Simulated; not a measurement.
**ZnPt: a vibration from a frozen displacement**

These are results of DFT PBEsol, scalar-relativistic, plane waves, PAW, not measurements. Settings: plane waves to 420 eV, k-mesh 16×16×14 (Γ-centred), Gaussian smearing 0.15 eV. Spin–orbit coupling is left out, which matters for the heavy elements here. No spin polarisation. Energies are free energies at this smearing, counted from the undisturbed cell; pressure is positive in compression.

Reference structure (as given, not relaxed at this level; it stands at -5.9 GPa, and it needn't be the usual structure):

```yaml
crystal:
  lattice:
    - [2.86400, 0.00000, 0.00000]
    - [0.00000, 2.86400, 0.00000]
    - [0.00000, 0.00000, 3.51000]
  atoms:
    - { symbol: Zn, position: [0.50000, 0.50000, 0.50000] }
    - { symbol: Pt, position: [0.00000, 0.00000, 0.00000] }
```

Every Pt atom is moved by x along the Cartesian unit vector (0.000, 1.000, 0.000); the cell and all other atoms stay fixed. The cell's volume is 28.79 Å³; the moved atoms weigh 195.084 u together and the others 65.380 u. Some rows repeat others by symmetry and weren't run.

| x (Å) | ΔE (meV/cell) | total force on the moved atoms along the move (eV/Å) | pressure (GPa) |
| --- | --- | --- | --- |
| -0.2000 | 77.31 | 0.7686 | -3.6771 |
| -0.1750 | 59.27 | 0.6745 | -4.1820 |
| -0.1500 | 43.60 | 0.5795 | -4.6222 |
| -0.1250 | 30.30 | 0.4839 | -4.9965 |
| -0.1000 | 19.41 | 0.3877 | -5.3039 |
| -0.0750 | 10.92 | 0.2911 | -5.5437 |
| -0.0500 | 4.86 | 0.1942 | -5.7153 |
| -0.0250 | 1.21 | 0.0971 | -5.8184 |
| 0.0000 | 0.00 | 0.0000 | -5.8528 |
| 0.0250 | 1.21 | -0.0971 | -5.8184 |
| 0.0500 | 4.86 | -0.1942 | -5.7153 |
| 0.0750 | 10.92 | -0.2911 | -5.5437 |
| 0.1000 | 19.41 | -0.3877 | -5.3039 |
| 0.1250 | 30.30 | -0.4839 | -4.9965 |
| 0.1500 | 43.60 | -0.5795 | -4.6222 |
| 0.1750 | 59.27 | -0.6745 | -4.1820 |
| 0.2000 | 77.31 | -0.7686 | -3.6771 |

Question: What frequency belongs to this motion?

Answer: The force constant is k = −dF/dx = 3.884 eV/Å², from the parabola through x = -0.0250, 0 and 0.0250. In every cell the moved atoms swing against the rest, so the mass is μ = m₁m₂/(m₁ + m₂) = 48.969 u, and ν̃ = 521.5 cm⁻¹ × √(|k|/μ) = 147 cm⁻¹, at this cell's pressure of -5.9 GPa. To first order in x, and within 1 %, the force on every atom lies along the move and, within each of the two groups, in proportion to the atom's mass, so this is itself a mode at the zone centre of this cell.

Question: How far does the harmonic law reach?

Answer: At x = -0.200 Å, kx²/2 = 77.68 meV against the computed 77.31 meV (-0.5 %): the well is still close to harmonic there.

Question: The pressure changes with x². What does that say about the frequency under compression?

Answer: With E = k(V)x²/2, k ∝ V^(−2γ) and x scaling with the cell as V^(1/3), P − P0 = −∂E/∂V = (2γ − 2/3) ΔE/V. At x = 0.0500 Å, V(P − P0) = 28.79 × 0.13750 / 160.2 eV = 24.71 meV and ΔE = 4.86 meV, so γ = 1/3 + V(P − P0)/(2ΔE) = 2.88. This is the Grüneisen parameter of the motion under uniform scaling of the cell: shrinking the cell evenly by 1 % in volume raises the frequency by about 2.88 %.

In a metal these slopes depend on the k mesh and the smearing.

Time and hardware: 9 of the runs behind this (PBEsol single point; inputs of 2 atoms) needed 10 to 45 s of wall time each (median 31 s), on one thread of Arm Neoverse V1 or Arm Neoverse V2. Launch command: `dft run input.yaml --threads 1 --pin off --max-ram 2560MiB --backend cpu --events-out ev --progress --plain --runs-dir out`. The hosts were shared, and the program was a development build.
